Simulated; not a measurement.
# SbSI: the cell at several levels of theory, part 2 of 2

Plane waves. Earlier steps stand in the parts before.

### Step 3. Relaxing with r2SCAN+rVV10

Start: the result of step 2.

input.yaml reads:

```yaml
crystal:
  lattice:
    - [8.4434458212, 0.0, 0.0]
    - [0.0, 10.1211521942, 0.0]
    - [0.0, 0.0, 4.060434535]
  atoms:
    - { symbol: Sb, position: [0.6247618022, 0.3763266734, 0.269767464] }
    - { symbol: Sb, position: [0.3752381978, 0.6236733266, 0.769767464] }
    - { symbol: Sb, position: [0.8752381978, 0.8763266734, 0.769767464] }
    - { symbol: Sb, position: [0.1247618022, 0.1236733266, 0.269767464] }
    - { symbol: S, position: [0.3420299566, 0.4519395662, 0.2697680665] }
    - { symbol: S, position: [0.6579700434, 0.5480604338, 0.7697680665] }
    - { symbol: S, position: [0.1579700434, 0.9519395662, 0.7697680665] }
    - { symbol: S, position: [0.8420299566, 0.0480604338, 0.2697680665] }
    - { symbol: I, position: [0.0100945224, 0.6710221839, 0.2697644695] }
    - { symbol: I, position: [0.9899054776, 0.3289778161, 0.7697644695] }
    - { symbol: I, position: [0.4899054776, 0.1710221839, 0.7697644695] }
    - { symbol: I, position: [0.5100945224, 0.8289778161, 0.2697644695] }
kpoints:
  mp_grid: { grid: [4, 2, 6] }
hamiltonian:
  xc: r2scan
  dispersion: rvv10
scf:
  occupations: { method: fermi_dirac, width: 0.02 }
relax:
  f_tol: 0.005
  cell: {}
```

Launch:

```console
> dft run input.yaml --threads 4 --pin off --max-ram 7372MiB --backend cpu --events-out ev --progress --plain --runs-dir out
```

Output (excerpt; [...] marks lines left out):

```text
Warning: the atoms were moved onto the symmetric positions of the space group found under crystal.symmetry.tolerance 1.0e-5 (fractional; no operation is sought that the atoms, as they stand in a round, miss by more than twice it, and no atom is moved by as much as it), and the run uses [...]
Warning: RAYON_NUM_THREADS=4 ignored (pool sized by the plan → 4); use --threads N
[...]
Pseudopotentials: kind: paw
Pseudopotential: Sb, paw, valence charge 15, recommended cutoff 500 eV (meta_gga), Sb.paw
Pseudopotential: S, paw, valence charge 6, recommended cutoff 500 eV (meta_gga), S.paw
Pseudopotential: I, paw, valence charge 17, recommended cutoff 500 eV (meta_gga), I.paw
Functional definition: r2SCAN+rVV10
[...]
Crystal: 12 atoms, lattice volume = 346.994 Å³
Basis set: ecut = 500 eV, 8789 PW (Γ), exchange–correlation on 288×360×144 points (64 copies of the dense FFT grid, shifted against one another)
Bands: 92, of which v1, the nominal top of the filled ones, is band 76 counted from 1 (75 counted from 0)
Symmetry: 8 space group operations
[...]
  cell:  # Å, volume = 360.8570 Å³
    - [8.624899734578761, 0.0, 0.0]
    - [0.0, 10.23817816666873, 0.0]
    - [0.0, 0.0, 4.086565399332096]
  atoms:
    - { symbol: Sb, position: [0.617474536022731, 0.3761312783921855, 0.2697666666666666] }
    - { symbol: Sb, position: [0.382525463977269, 0.6238687216078144, 0.7697666666666664] }
    - { symbol: Sb, position: [0.8825254639772689, 0.8761312783921856, 0.7697666666666664] }
    - { symbol: Sb, position: [0.11747453602273095, 0.12386872160781444, 0.2697666666666666] }
    - { symbol: S, position: [0.3457620895530692, 0.45505180657595057, 0.2697666666666666] }
    - { symbol: S, position: [0.6542379104469308, 0.5449481934240494, 0.7697666666666664] }
    - { symbol: S, position: [0.15423791044693078, 0.9550518065759507, 0.7697666666666664] }
    - { symbol: S, position: [0.8457620895530692, 0.04494819342404934, 0.2697666666666666] }
    - { symbol: I, position: [0.009360036724669993, 0.6732848704499046, 0.2697666666666666] }
    - { symbol: I, position: [0.9906399632753301, 0.3267151295500955, 0.7697666666666664] }
    - { symbol: I, position: [0.49063996327533, 0.1732848704499045, 0.7697666666666664] }
    - { symbol: I, position: [0.50936003672467, 0.8267151295500957, 0.2697666666666666] }
```

Wall time 4.5 min (4 threads of Arm Neoverse V1, shared host); peak memory 2.6 GiB.

Step by step:

| step | energy change (meV/atom) | largest force (eV/Å) | pressure (GPa) | volume (Å³/atom) |
| --- | --- | --- | --- | --- |
| 1 | 0.0 | 0.2128 | 0.38 | 28.916 |
| 2 | -3.0 | 0.1007 | 0.35 | 29.643 |
| 3 | -4.1 | 0.0640 | -0.01 | 29.960 |
| 4 | -4.2 | 0.0452 | 0.18 | 29.974 |
| 5 | -4.4 | 0.0122 | -0.01 | 30.061 |
| 6 | -4.4 | 0.0139 | 0.00 | 30.075 |
| 7 | -4.4 | 0.0008 | 0.00 | 30.071 |
| 8 | -4.6 | 0.0009 | 0.00 | 30.071 |

Step 8 solves the same cell on a plane-wave basis chosen anew, so the energy can jump there without a move.

The table lists every geometry solved, with passes on a fresh basis, whose energies don't compare exactly with the rows above.

|  | before | after | change |
| --- | --- | --- | --- |
| a (Å) | 8.443 | 8.625 | +2.15 % |
| b (Å) | 4.060 | 4.087 | +0.64 % |
| c (Å) | 10.121 | 10.238 | +1.16 % |
| volume (Å³/atom) | 28.916 | 30.071 | +4.00 % |
| shortest distance (Å) | 2.507 | 2.479 | -1.12 % |
| space group | Pnma | Pnma | same |

### Step 4. Relaxation with PBE-D4

Edit input.yaml of step 3 so:

```diff
@@ -21,4 +21,4 @@
 hamiltonian:
-  xc: r2scan
-  dispersion: rvv10
+  xc: pbe
+  dispersion: d4
 scf:
@@ -28 +28,6 @@
   cell: {}
+output:
+  write_density: true
+  write_potential: true
+  elf: true
+  volumetric_format: npy
```

Launch:

```console
> dft run input.yaml --threads 4 --pin off --max-ram 7372MiB --backend cpu --events-out ev --progress --plain --runs-dir out
```

Output:

```text
Warning: the atoms were moved onto the symmetric positions of the space group found under crystal.symmetry.tolerance 1.0e-5 (fractional; no operation is sought that the atoms, as they stand in a round, miss by more than twice it, and no atom is moved by as much as it), and the run uses the moved positions. Before a round's move an operation carried an atom to 1.78e-5 Å from where it should land, the largest such distance. Atom 8 (counting from 0) moved farthest, by 8.92e-6 Å; the longest move in fractions of the cell, of whichever atom, is 0.21 of the tolerance, in 1 round. To run the atoms as typed, lower crystal.symmetry.tolerance until the operations that they miss are no longer found, or set crystal.symmetry.detect: false (a key that needs symmetry detection or time reversal refuses this as the deck is read). The positions used, in the order of the run's atom list: position: [0.6247618022, 0.3763266734, 0.26976666666666665]; position: [0.3752381978, 0.6236733266, 0.7697666666666666]; position: [0.8752381978, 0.8763266734, 0.7697666666666666]; position: [0.1247618022, 0.1236733266, 0.26976666666666665]; position: [0.3420299566, 0.4519395662, 0.26976666666666665]; position: [0.6579700434, 0.5480604338, 0.7697666666666666]; position: [0.1579700434, 0.9519395662, 0.7697666666666666]; position: [0.8420299566, 0.0480604338, 0.26976666666666665]; position: [0.0100945224, 0.6710221839, 0.26976666666666665]; position: [0.9899054776, 0.3289778161, 0.7697666666666666]; position: [0.4899054776, 0.1710221839, 0.7697666666666666]; position: [0.5100945224, 0.8289778161, 0.26976666666666665];
Warning: RAYON_NUM_THREADS=4 ignored (pool sized by the plan → 4); use --threads N
[... 10 set-up lines as earlier in the session ...]
Crystal: 12 atoms, lattice volume = 346.994 Å³
Basis set: ecut = 420 eV, 6781 PW (Γ), exchange–correlation on 120×144×60 points (8 copies of the dense FFT grid, shifted against one another)
Bands: 92, of which v1, the nominal top of the filled ones, is band 76 counted from 1 (75 counted from 0)
[... 1 set-up line as earlier in the session ...]
Space group: Pnma (ITA 62), of the structure as read, at distance tolerance 7.0e-5 Å
k-points: 24 of 48
[... 10 set-up lines as earlier in the session ...]
SCF iter   1: F=—  HF=-59606.310647 eV  |F-HF|=—  |Δ(HF+E_count)|=         —  Δρ=1.37e-3  dr2=5.91e-3  ethr=1.77e-3  ⟨swp⟩=7.1  Hψ=9053  notcnv=0  defer=57
preconditioner: auto → Resta (q_TF=auto, 2.378 Å⁻¹)  ε∞=4.5  [insulator: Δε(μ)=1.612 eV  Ē_g=9.010 eV  σ=0.020 eV  W_gap=1.00  n_scr=78 (ndim 8)  ℏωp=16.9 eV  f_vac=0.002  D(μ)=0.00/eV (n_scr^D=0)  ε∞_Penn≈4.5]
SCF iter   2: F=—  HF=-59606.307074 eV  |F-HF|=—  |Δ(HF+E_count)|=   3.57e-3  Δρ=8.06e-4  dr2=1.42e-3  ethr=3.89e-6  ⟨swp⟩=2.4  Hψ=4717  notcnv=0  defer=178
SCF iter   3: F=—  HF=-59606.308155 eV  |F-HF|=—  |Δ(HF+E_count)|=   1.08e-3  Δρ=3.41e-4  dr2=2.81e-4  ethr=9.37e-7  ⟨swp⟩=2.3  Hψ=3279  notcnv=0  defer=178
SCF iter   4: F=—  HF=-59606.308495 eV  |F-HF|=—  |Δ(HF+E_count)|=   3.40e-4  Δρ=6.47e-5  dr2=1.99e-5  ethr=1.85e-7  ⟨swp⟩=2.0  Hψ=2857  notcnv=0  defer=178
SCF iter   5: F=—  HF=-59606.308346 eV  |F-HF|=—  |Δ(HF+E_count)|=   1.49e-4  Δρ=2.37e-5  dr2=2.11e-6  ethr=1.31e-8  ⟨swp⟩=2.0  Hψ=2808  notcnv=0  defer=178
SCF iter   6: F=—  HF=-59606.308347 eV  |F-HF|=—  |Δ(HF+E_count)|=   3.45e-7  Δρ=4.89e-6  dr2=1.23e-7  ethr=1.39e-9  ⟨swp⟩=2.0  Hψ=3337  notcnv=0  defer=178
SCF iter   7: F=-59606.308347 eV  HF=-59606.308347 eV  |F-HF|=7.35e-10  |Δ(HF+E_count)|=   5.43e-8  Δρ=1.16e-6  dr2=4.53e-9  ethr=6.58e-11  ⟨swp⟩=8.9  Hψ=13714  notcnv=0
SCF 1 converged in 7 iterations: F = -59606.308347 eV  dr2 = 4.53e-9
relax step   1: F+E_penalty+E_count = -59606.30834669 eV  Δ(F+E_penalty+E_count) = +0.000e0 eV  max|allowed force component| = 4.154e-3 eV/Å  Δτ_max = 0.0000 Å  P = -0.059 GPa  Ω = 346.994 Å³  (7 SCF iters, dr2 threshold 1.00e-7 eV, accepted)
[... 14 lines left out ...]
relax step   2: F+E_penalty+E_count = -59606.30861110 eV  Δ(F+E_penalty+E_count) = -2.644e-4 eV  max|allowed force component| = 1.208e-2 eV/Å  Δτ_max = 0.0038 Å  P = +0.005 GPa  Ω = 346.295 Å³  energy of the carried Pulay correction = +1.017e-4 eV  (6 SCF iters, dr2 threshold 1.66e-8 eV, accepted)
[... 12 lines left out ...]
relax step   3: F+E_penalty+E_count = -59606.30875875 eV  Δ(F+E_penalty+E_count) = -1.476e-4 eV  max|allowed force component| = 6.321e-3 eV/Å  Δτ_max = 0.0028 Å  P = +0.019 GPa  Ω = 345.944 Å³  energy of the carried Pulay correction = +1.527e-4 eV  (6 SCF iters, accepted)
[... 12 lines left out ...]
relax step   4: F+E_penalty+E_count = -59606.30878874 eV  Δ(F+E_penalty+E_count) = -3.000e-5 eV  max|allowed force component| = 3.897e-3 eV/Å  Δτ_max = 0.0031 Å  P = +0.000 GPa  Ω = 345.915 Å³  energy of the carried Pulay correction = +1.573e-4 eV  (6 SCF iters, dr2 threshold 2.50e-9 eV, accepted)
[... 17 lines left out ...]
relax step   5: F+E_penalty+E_count = -59606.30862367 eV  Δ(F+E_penalty+E_count) = +1.651e-4 eV  max|allowed force component| = 3.894e-3 eV/Å  Δτ_max = 0.0000 Å  P = +0.001 GPa  Ω = 345.915 Å³  stress off target by 4.39e-3 GPa  SCF on the basis re-selected at this cell (its energy is not comparable with the rows above)  (8 SCF iters)
basis re-selected at this cell: Δ(F+E_penalty+E_count) = +1.651e-4 eV, ΔP = +0.000 GPa vs the last step (what re-selecting the basis moved, of the pressure what is left beyond the Pulay correction that the steps carried, after the strain that the cell walked since its last selection, with what the two solves' SCF thresholds leave and, on support functions, any second-order correction that the steps lacked; it is no measure of the basis error at this ecutwfc). This SCF's stress stands 4.39e-3 GPa from its target on what of the cell is left free (relax.cell.stress_tol is 5.00e-2 GPa) and its largest allowed force component is 3.89e-3 eV/Å (relax.f_tol is 5.00e-3 eV/Å): within both
SCF converged after 8 iterations
Free energy (F): -59606.308624 eV
Harris-Foulkes:  -59606.308624 eV  (|F-HF|=7.28e-12)
Internal energy: -59606.308624 eV  (E = F + TS)
E sigma→0 (E₀):  -59606.308624 eV
Fermi energy:    7.995631 eV
--- Per-component energies (eV) ---
  E_band       = -2186.916271
  E_kinetic    = 2005.307737
  E_local      = -14828.067311  (includes V_loc(G=0)·N_el)
  E_nonlocal   = 1196.045155
  E_hartree    = 7168.258523
  E_xc         = -1453.859125
  E_vxc        = -1247.805217  (∫ρ·V_xc dr)
  E_paw        = -39959.441266  (= ΣΔE_a)
  E_vpaw       = -3648.913652  (= ΣTr[D̂ρ^β])
  E_aug_tail   = -0.000028  (compensation charges beyond the density's cutoff)
  E_ewald      = -13729.627789
  E_disp       = -4.924519  (pairwise vdW)
  E_smearing   = -0.000000  (= −TS)
  E_closure    = -0.000000  (closes the sum)
  Σ components = -59606.308624   (vs F -59606.308624, Δ=0.00e0)
--- Forces (eV/Å), atoms counted from 1 ---
  atom   1  Sb     0.00382147     0.00255226    -0.00000000
  atom   2  Sb    -0.00382147    -0.00255226     0.00000000
  atom   3  Sb    -0.00382147     0.00255226     0.00000000
  atom   4  Sb     0.00382147    -0.00255226    -0.00000000
  atom   5  S     -0.00155417     0.00389404     0.00000000
  atom   6  S      0.00155417    -0.00389404    -0.00000000
  atom   7  S      0.00155417     0.00389404    -0.00000000
  atom   8  S     -0.00155417    -0.00389404     0.00000000
  atom   9  I     -0.00016554     0.00091461     0.00000000
  atom  10  I      0.00016554    -0.00091461    -0.00000000
  atom  11  I      0.00016554     0.00091461    -0.00000000
  atom  12  I     -0.00016554    -0.00091461     0.00000000
  max |Σ_I F_I| component: 6.78e-19 eV/Å
--- Stress (GPa, compression-positive) ---
        0.000603      -0.000000      -0.000000
       -0.000000       0.004389       0.000000
       -0.000000       0.000000      -0.002880
  P = ⅓ Tr σ = 0.0007 GPa (0.007 kbar)
--- Band table (eV; the first three rows and the last of 24) ---
  k-point 0: bands = ["-36.9241", "-36.9241", "-36.9240", "-36.9240", "-36.9220", "-36.9220", "-36.9216", "-36.9216", "-36.8579", "-36.8578", "-36.8574", "-36.8574", "-36.8268", "-36.8268", "-36.8266", "-36.8265", "-36.8138", "-36.8138", "-36.8137", "-36.8137", "-21.7646", "-21.7646", "-21.7643", "-21.7643", "-21.7586", "-21.7585", "-21.7585", "-21.7584", "-21.7157", "-21.7156", "-21.7109", "-21.7108", "-21.7068", "-21.7068", "-21.6980", "-21.6978", "-21.6969", "-21.6969", "-21.6963", "-21.6961", "-6.6879", "-6.4380", "-4.9713", "-4.8062", "-4.7554", "-4.6435", "-4.5612", "-4.5427", "-1.6464", "-1.2730", "-0.1376", "0.4589", "2.9655", "3.1143", "3.6293", "3.8814", "4.0750", "4.1405", "4.1940", "4.5255", "5.3798", "5.4356", "5.5657", "5.7587", "5.7870", "5.9494", "6.0069", "6.1011", "6.1626", "6.1740", "6.3212", "6.4544", "6.5272", "6.6722", "6.7053", "6.9068", "9.1290", "9.1758", "9.4554", "9.7217", "9.7272", "10.1259", "10.2083", "10.2374", "10.3807", "11.0908", "11.4374", "11.7660", "12.1276", "12.7936", "13.9149", "13.9928"]
[... 3 lines left out ...]
--- Relaxed structure (4 steps of the walk, 4 accepted, 1 SCFs on fresh bases) ---
  F+E_penalty+E_count = -59606.30862367 eV   max|allowed force component| = 3.894e-3 eV/Å   (the final SCF, on the basis selected at the relaxed cell)
  cell:  # Å, volume = 345.9148 Å³
    - [8.431083454848297, 0.0, 0.0]
    - [0.0, 10.10550812309847, 0.0]
    - [0.0, 0.0, 4.060014437668669]
  atoms:
    - { symbol: Sb, position: [0.6255098405810131, 0.37649026891639104, 0.26976666666666665] }
    - { symbol: Sb, position: [0.37449015941898695, 0.6235097310836087, 0.7697666666666667] }
    - { symbol: Sb, position: [0.8744901594189869, 0.8764902689163913, 0.7697666666666667] }
    - { symbol: Sb, position: [0.12550984058101303, 0.12350973108360891, 0.26976666666666665] }
    - { symbol: S, position: [0.34212396896719716, 0.45142956660621747, 0.26976666666666665] }
    - { symbol: S, position: [0.6578760310328028, 0.5485704333937825, 0.7697666666666667] }
    - { symbol: S, position: [0.15787603103280287, 0.9514295666062175, 0.7697666666666667] }
    - { symbol: S, position: [0.8421239689671972, 0.048570433393782565, 0.26976666666666665] }
    - { symbol: I, position: [0.009311110710438926, 0.6708109105988399, 0.26976666666666665] }
    - { symbol: I, position: [0.9906888892895611, 0.32918908940116004, 0.7697666666666667] }
    - { symbol: I, position: [0.49068888928956106, 0.17081091059883996, 0.7697666666666667] }
    - { symbol: I, position: [0.509311110710439, 0.8291890894011601, 0.26976666666666665] }
```

Wall time 82 s (4 threads of Arm Neoverse V1, shared host); peak memory 1.4 GiB.

Step by step:

| step | energy change (meV/atom) | largest force (eV/Å) | pressure (GPa) | volume (Å³/atom) |
| --- | --- | --- | --- | --- |
| 1 | 0.0 | 0.0042 | -0.06 | 28.916 |
| 2 | 0.0 | 0.0121 | 0.00 | 28.858 |
| 3 | 0.0 | 0.0063 | 0.02 | 28.829 |
| 4 | 0.0 | 0.0039 | 0.00 | 28.826 |
| 5 | 0.0 | 0.0039 | 0.00 | 28.826 |

The table lists every geometry solved, with passes on a fresh basis, whose energies don't compare exactly with the rows above.

|  | before | after | change |
| --- | --- | --- | --- |
| a (Å) | 8.443 | 8.431 | -0.15 % |
| b (Å) | 4.060 | 4.060 | -0.01 % |
| c (Å) | 10.121 | 10.106 | -0.15 % |
| volume (Å³/atom) | 28.916 | 28.826 | -0.31 % |
| shortest distance (Å) | 2.507 | 2.506 | -0.02 % |
| space group | Pnma | Pnma | same |

Density in a lattice plane of the grid's cell (edges 8.43 and 10.11 Å, at 0.270 of the third edge), which holds Sb and S and I.

Values in e/Å³, 12 rows by 10 columns:
```
 0.06  0.04  0.03  0.04  0.31  0.96  0.41  0.08  0.16  0.17
 0.12  0.06  0.02  0.07  0.85 17.10  1.54  0.12  0.04  0.09
 1.20  0.51  0.07  0.05  0.37  1.29  0.51  0.07  0.05  0.37
18.16  1.53  0.13  0.05  0.09  0.12  0.06  0.02  0.07  0.83
 0.91  0.41  0.08  0.17  0.17  0.06  0.04  0.03  0.04  0.32
 0.07  0.05  0.17  1.02  0.97  0.21  0.20  0.14  0.03  0.04
 0.03  0.03  0.21  1.16  1.12  0.54  6.78  1.46  0.10  0.03
 0.06  0.04  0.06  0.21  0.21  0.33  5.63  1.36  0.11  0.04
 0.09  0.21  0.14  0.04  0.04  0.09  0.21  0.14  0.04  0.04
 0.32  5.89  1.49  0.11  0.04  0.06  0.04  0.06  0.22  0.22
 0.52  6.57  1.55  0.10  0.03  0.03  0.03  0.20  1.14  1.11
 0.21  0.19  0.14  0.03  0.04  0.08  0.05  0.16  1.04  0.99
```
Columns run along the first of these edges and rows up along the second, over one cell in 10 and 12 even steps from the bottom left corner. Atoms in the plane (fractional): Sb at (0.63, 0.38), Sb at (0.13, 0.12), S at (0.34, 0.45), S at (0.84, 0.05), I at (0.01, 0.67), I at (0.51, 0.83).

ELF in the same plane.

Ten even steps from '0' (0.01) to '9' (0.92):
```
10000003788761147875
00000017876676102321
21000038742268400001
77630027642368500146
66783015766678301576
23685001467763002764
22684000011100003874
66761023210000001787
87611478751000000378
32005876874222210012
00017940585333442000
00017997884200254000
00002899753200265000
00000122112333563000
12455200001245520000
23345730000000002211
32003650000000279875
42002540000000799888
53233420000001894068
42222100123200588687
```
Columns run along the first of these edges and rows up along the second, over one cell in 20 and 20 even steps from the bottom left corner. Atoms in the plane (fractional): Sb at (0.63, 0.38), Sb at (0.13, 0.12), S at (0.34, 0.45), S at (0.84, 0.05), I at (0.01, 0.67), I at (0.51, 0.83).

Both are smooth fields of the valence electrons: close to the nuclei they are not physical.

Maxima of ELF outside the ion cores: 0.93 beside S, off the lines to its neighbours, 0.8 Å from S; 0.88 in the shell around S, 0.8 Å from S; 0.88 on the S–Sb line, 0.9 Å from S.

### Step 5. The cells side by side

The summary covers parts 1 to 2.

```
       level  a (Å)  b (Å)   c (Å)  volume (Å³/atom)  space group  SCF geometries
  PBE-D3(BJ)  8.443  4.060  10.121            28.916         Pnma               9
r2SCAN+rVV10  8.625  4.087  10.238            30.071         Pnma               8
      PBE-D4  8.431  4.060  10.106            28.826         Pnma               5
```

**Reading.** From the start to the first minimum the volume moved by -14.5 %. The volume runs from PBE-D4 (least) to r2SCAN+rVV10 (most), a spread of 4.3 %, or 1.4 % in length if all axes shared it alike.
